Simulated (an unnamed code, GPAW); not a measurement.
## A script for Mg$_{3}$ZnO$_{4}$ (GLLB-SC)

These are simulated results from GPAW 26.7.0, not measurements. The cell began as a database structure and was relaxed with r2SCAN in plane waves (unnamed code). It may be hypothetical. All runs are without spin polarisation.

The symmetry is Cmmm (No. 65, orthorhombic); conventional cell a = 5.965 Å, b = 8.440 Å, c = 2.987 Å, 9.40 Å³ an atom. Mg has 6 O at 2.09 Å; Mg has 6 O at 2.11 Å; Zn has 6 O at 2.13 Å; O has 5 Mg at 2.09–2.11 Å and 1 Zn at 2.13 Å; O has 4 Mg at 2.09–2.11 Å and 2 Zn at 2.13 Å.

GLLB-SC is a model potential. Its fundamental gap is the Kohn-Sham gap plus a derivative discontinuity, which the script evaluates at the band edges among the listed k points. Its total energy isn't variational and serves nothing here.

run.py reads:

```python
import json
from ase import Atoms
from gpaw import GPAW, PW, FermiDirac

atoms = Atoms(['Mg', 'Mg', 'Mg', 'Zn', 'O', 'O', 'O', 'O'],
              cell=[[2.98258301, -4.2200891, 0.0], [2.98258301, 4.2200891, 0.0], [0.0, 0.0, 2.98715938]],
              scaled_positions=[[0.5, 0.5, 0.0], [0.0, 0.5, 0.5], [0.5, 0.0, 0.5], [0.0, 0.0, 0.0], [0.252636672, 0.747363328, 0.0], [0.74524051, 0.74524051, 0.5], [0.25475949, 0.25475949, 0.5], [0.747363328, 0.252636672, 0.0]],
              pbc=True)
calc = GPAW(mode=PW(400), xc='GLLBSC', kpts={'size': (4, 4, 6), 'gamma': True},
            occupations=FermiDirac(0.02), maxiter=100, legacy_gpaw=True, txt='gpaw.txt')
atoms.calc = calc
res = {'energy': atoms.get_potential_energy(force_consistent=True)}
res['electrons'] = calc.get_number_of_electrons()
res['k'] = calc.get_ibz_k_points().tolist()
res['levels'] = [calc.get_eigenvalues(kpt=i).tolist() for i in range(len(res['k']))]
points = [[0.0, 0.0, 0.0], [-0.5, 0.5, 0.0], [-0.374877, 0.625123, 0.0], [0.374877, 0.374877, 0.0], [0.0, 0.0, 0.5], [0.374877, 0.374877, 0.5], [-0.374877, 0.625123, 0.5], [-0.5, 0.5, 0.5], [0.0, 0.5, 0.0]]
bands = calc.fixed_density(kpts=points, symmetry='off', nbands=round(res['electrons']) // 2 + 6, convergence={'bands': -2}, txt='bands.txt')
res['points'] = [bands.get_eigenvalues(kpt=i).tolist() for i in range(len(points))]
homo, lumo = bands.get_homo_lumo()
potential = calc.hamiltonian.xc.response.calculate_discontinuity_potential(homo, lumo)
res['discontinuity'] = bands.hamiltonian.xc.response.calculate_discontinuity(potential)
json.dump(res, open('results.json', 'w'))
print('free energy (eV):', round(res['energy'], 5))
```

Command: `python run.py`.

The log gpaw.txt, trimmed of paths, versions and times, then the last line on the terminal. An iter line gives the energy in eV and the logarithms of the changes of orbitals (plane waves alone) and density (c: converged):

```
___ ___ ___ _ _ _
 |   |   |_  | | | |

 | | | | | . | | | |

 |__ |  _|___|_____|  26.7.0
 |___|_|

Input parameters:
  kpts: {gamma: True,
         size: (4, 4, 6)}
  maxiter: 100
  mode: {ecut: 400.0,
         name: pw}
  occupations: {fixmagmom: False,
                name: fermi-dirac,
                width: 0.02}
  xc: GLLBSC

System changes: positions, numbers, cell, pbc, initial_charges, initial_magmoms

Initialize ...

species:
  Mg:
    name:    Magnesium
    Z:       12.0
    valence: 10
    core:    2
    charge:  0.0  # [|e|]
    compensation charges:
      type: gauss
      rc: 0.33  # [Å]
      lmax: 2
    cutoffs:
      filter: 1.86  # [Å]
      core: 0.54  # [Å]
    projectors
    | kind |    occ | energy [eV] | rcut [Å] |

    |------|--------|-------------|----------|

    |   2s |  2.000 |     -81.998 |    1.090 |

    |   3s |  2.000 |      -6.877 |    1.090 |

    |   2p |  6.000 |     -48.239 |    1.085 |

    |   3p |  0.000 |      -3.605 |    1.085 |

    |    d |        |       0.000 |    1.037 |

    Using partial waves for Mg as LCAO basis

  Zn:
    name:    Zinc
    Z:       30.0
    valence: 12
    core:    18
    charge:  0.0  # [|e|]
    compensation charges:
      type: gauss
      rc: 0.37  # [Å]
      lmax: 2
    cutoffs:
      filter: 2.14  # [Å]
      core: 2.23  # [Å]
    projectors
    | kind |    occ | energy [eV] | rcut [Å] |

    |------|--------|-------------|----------|

    |   4s |  2.000 |      -8.797 |    1.286 |

    |   4p |  0.000 |      -3.452 |    1.270 |

    |   3d | 10.000 |     -13.837 |    1.180 |

    |    s |        |      18.415 |    1.286 |

    |    p |        |      23.759 |    1.270 |

    |    d |        |      13.374 |    1.180 |

    Using partial waves for Zn as LCAO basis

  O:
    name:    Oxygen
    Z:       8.0
    valence: 6
    core:    2
    charge:  0.0  # [|e|]
    compensation charges:
      type: gauss
      rc: 0.21  # [Å]
      lmax: 2
    cutoffs:
      filter: 1.17  # [Å]
      core: 0.83  # [Å]
    projectors
    | kind |    occ | energy [eV] | rcut [Å] |

    |------|--------|-------------|----------|

    |   2s |  2.000 |     -28.986 |    0.688 |

    |   2p |  4.000 |     -13.358 |    0.598 |

    |    s |        |      -1.774 |    0.688 |

    |    p |        |      13.853 |    0.598 |

    |    d |        |       0.000 |    0.619 |

    Using partial waves for O as LCAO basis

Reference energy: -73268.260611  # eV

Spin-paired calculation

Convergence criteria:
 Maximum [total energy] change in last 3 cyles: 0.0005 eV / valence electron
 Maximum integral of absolute [dens]ity change: 0.0001 electrons / valence electron
 Maximum integral of absolute [eigenst]ate change: 4e-08 eV^2 / valence electron
 Maximum number of scf [iter]ations: 100
 (Square brackets indicate name in SCF output, whereas a 'c' in
 the SCF output indicates the quantity has converged.)

Symmetries present (total): 8

  ( 1  0  0)  ( 1  0  0)  ( 0  1  0)  ( 0  1  0)  ( 0 -1  0)  ( 0 -1  0)
  ( 0  1  0)  ( 0  1  0)  ( 1  0  0)  ( 1  0  0)  (-1  0  0)  (-1  0  0)
  ( 0  0  1)  ( 0  0 -1)  ( 0  0  1)  ( 0  0 -1)  ( 0  0  1)  ( 0  0 -1)

  (-1  0  0)  (-1  0  0)
[... 3 lines left out ...]
96 k-points: 4 x 4 x 6 Monkhorst-Pack grid + [1/8,1/8,1/12]
28 k-points in the irreducible part of the Brillouin zone
       k-points in crystal coordinates                weights
   0:     0.00000000    0.00000000    0.00000000          1/96
   1:     0.00000000    0.00000000    0.16666667          2/96
   2:     0.00000000    0.00000000    0.33333333          2/96
   3:     0.00000000    0.00000000    0.50000000          1/96
   4:     0.25000000   -0.25000000    0.00000000          2/96
   5:     0.25000000   -0.25000000    0.16666667          4/96
   6:     0.25000000   -0.25000000    0.33333333          4/96
   7:     0.25000000   -0.25000000    0.50000000          2/96
   8:     0.25000000    0.00000000    0.00000000          4/96
   9:     0.25000000    0.00000000    0.16666667          8/96
          ...
  27:     0.50000000    0.50000000    0.50000000          1/96

Wave functions: Plane wave expansion
  Cutoff energy: 400.000 eV
  Number of coefficients (min, max): 1342, 1398
  Pulay-stress correction: 0.000000 eV/Ang^3 (de/decut=0.000000)
  Using FFTW library
  ScaLapack parameters: grid=1x1, blocksize=None
  Wavefunction extrapolation:
    Improved wavefunction reuse through dual PAW basis

Occupation numbers: Fermi-Dirac:
  width: 0.0200  # eV

Eigensolver
   Davidson(niter=2)

Densities:
  Coarse grid: 24*24*14 grid
  Fine grid: 48*48*28 grid
  Total Charge: 0.000000

Density mixing:
  Method: separate
  Backend: msr1
  Linear mixing parameter: 0.05
  old densities: 10
  Width of damping distribution: 1.1
  Damping of long wavelength oscillations: 20

Hamiltonian:
  XC and Coulomb potentials evaluated on a 48*48*28 grid
  Using the GLLBSC Exchange-Correlation functional
  External potential:
    NoExternalPotential

XC parameters: GLLBSC functional being used consists of
  -----------------------------------------------------------------------
  | Weight | Module     | Description                                   |

  -----------------------------------------------------------------------
  |  1.000 | SCREENING  | GGA_X_PBE_SOL with 2 nearest neighbor stencil |

  |  1.000 | RESPONSE   | eps=0.0500 eV                                 |

  |  1.000 | XC         | GGA_C_PBE_SOL with 2 nearest neighbor stencil |

  -----------------------------------------------------------------------

Total number of cores used: 1

Number of atoms: 8
Number of atomic orbitals: 49
Number of bands in calculation: 44
Number of valence electrons: 66
Bands to converge: occupied

... initialized

Initializing position-dependent things.

Density initialized from atomic densities
Creating initial wave functions:
  44 bands from LCAO basis set
Positions:
   0 Mg     2.982583    0.000000    0.000000    ( 0.0000,  0.0000,  0.0000)
   1 Mg     1.491292    2.110045    1.493580    ( 0.0000,  0.0000,  0.0000)
   2 Mg     1.491292   -2.110045    1.493580    ( 0.0000,  0.0000,  0.0000)
   3 Zn     0.000000    0.000000    0.000000    ( 0.0000,  0.0000,  0.0000)
   4 O      2.982583    2.087791    0.000000    ( 0.0000,  0.0000,  0.0000)
   5 O      4.445483   -0.000000    1.493580    ( 0.0000,  0.0000,  0.0000)
   6 O      1.519683   -0.000000    1.493580    ( 0.0000,  0.0000,  0.0000)
   7 O      2.982583   -2.087791    0.000000    ( 0.0000,  0.0000,  0.0000)

Unit cell:
           periodic     x           y           z      points  spacing
  1. axis:    yes    2.982583   -4.220089    0.000000    24     0.2030
  2. axis:    yes    2.982583    4.220089    0.000000    24     0.2030
  3. axis:    yes    0.000000    0.000000    2.987159    14     0.2134

  Lengths:   5.167684   5.167684   2.987159
  Angles:   90.000000  90.000000 109.497847

Effective grid spacing dv^(1/3) = 0.2105

iter:   1   -52.601124
iter:   2   -53.235897   -0.77  -1.04
iter:   3   -40.698987   -0.61  -1.02
iter:   4   -38.779770   -1.74  -1.44
iter:   5   -37.402041   -1.82  -1.47
iter:   6   -37.176614   -2.56  -1.78
iter:   7   -38.120992   -2.62  -1.72
iter:   8   -38.609641   -3.02  -2.05
iter:   9   -38.489087   -3.63  -2.63
iter:  10   -38.778543   -3.45  -2.49
iter:  11   -38.700320   -4.35  -3.15
iter:  12   -38.689378   -5.22  -3.52
iter:  13   -38.688674c  -5.63  -3.99
iter:  14   -38.691368c  -6.10  -4.19c
iter:  15   -38.691467c  -6.40  -4.25c
iter:  16   -38.690771c  -6.75  -4.71c
iter:  17   -38.690516c  -7.41c -4.86c

Converged after 17 iterations.

Energy contributions relative to reference atoms: (reference = -73268.260611)

Kinetic:        +71.803658
Potential:      -47.788713
External:        +0.000000
XC:             -62.137723
Entropy (-ST):   -0.000000
Local:           -0.567738
SIC:             +0.000000
--------------------------
Free energy:    -38.690516
Extrapolated:   -38.690516

GLLBSC response reference energy: 2.51522 eV (from HOMO)

Showing only first 2 kpts
 Kpt  Band  Eigenvalues  Occupancy
  0    31      2.38393    2.00000
  0    32      2.49376    2.00000
  0    33      6.69914    0.00000
  0    34     10.61881    0.00000

  1    31      2.31389    2.00000
  1    32      2.39020    2.00000
  1    33      7.73836    0.00000
  1    34     11.58650    0.00000

Fermi level: 4.40120

Gap: 4.184 eV
Transition (v -> c):
  (s=0, k=27, n=32, [0.50, 0.50, 0.50]) -> (s=0, k=0, n=33, [0.00, 0.00, 0.00])
Direct/indirect transitions are different
Direct gap: 4.205 eV
Transition at: (s=0, k=0, n=32, [0.00, 0.00, 0.00])

free energy (eV): -38.69052
```

The gap in the log is over the mesh alone; results.json adds the listed points. GLLB-SC gives a gap of 5.88 eV (4.184 eV Kohn-Sham over the listed points plus 1.700 eV discontinuity). On the same cell, plane-wave PBE (unnamed code, 6×6×8 k points and the special points) gives a gap of 3.45 eV and r2SCAN a gap of 4.21 eV; on shared hosts these took about 13 and 32 core-seconds on the 8-atom cell. Semilocal gaps usually lie below measured ones.
